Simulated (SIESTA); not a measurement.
TaC:

```
CELL_PARAMETERS angstrom
0.00000 2.22300 2.22300
2.22300 0.00000 2.22300
2.22300 2.22300 0.00000
ATOMIC_POSITIONS crystal
Ta 0.00000 0.00000 0.00000
C 0.50000 0.50000 0.50000
```

Program: SIESTA 5.4.2. Alike in all runs: task single point; level PBE; no spin polarisation; cell as given; k mesh 10 × 10 × 10; smearing fermi-dirac 0.05 eV; grid cutoff 800 Ry; energy shift 0.003 Ry.

Problem. Order these runs on this cell by their pressure, lowest first.
A. potentials or basis PseudoDojo 0.4 standard (PBE files), SZP (energy shift 0.003 Ry)
B. potentials or basis PseudoDojo 0.4 standard (PBE files), DZ (energy shift 0.003 Ry; two zetas on semicore shells)
C. potentials or basis PseudoDojo 0.4 standard (PBE files), TZP (energy shift 0.003 Ry; two zetas on semicore shells)
D. potentials or basis PseudoDojo 0.4 standard (PBE files), SZ (energy shift 0.003 Ry)

Solution. D (6.2 GPa), C (8.7 GPa), A (10.3 GPa), B (13.3 GPa).

Caveats: short orbitals over semicore shells can move pressures by several GPa; the basis of atomic orbitals isn't converged, which shifts pressures, moduli and gaps; the basis has no polarisation orbitals (some runs).

Cost: 4 timed runs behind this (PBE single point; inputs of 2 atoms) took 19 s to 2 min of wall time each, on one thread of Arm Neoverse V1. Launch command of the longest: `siesta < TaC.fdf > TaC.out 2>&1`. The hosts were shared with other jobs, which can slow a run.
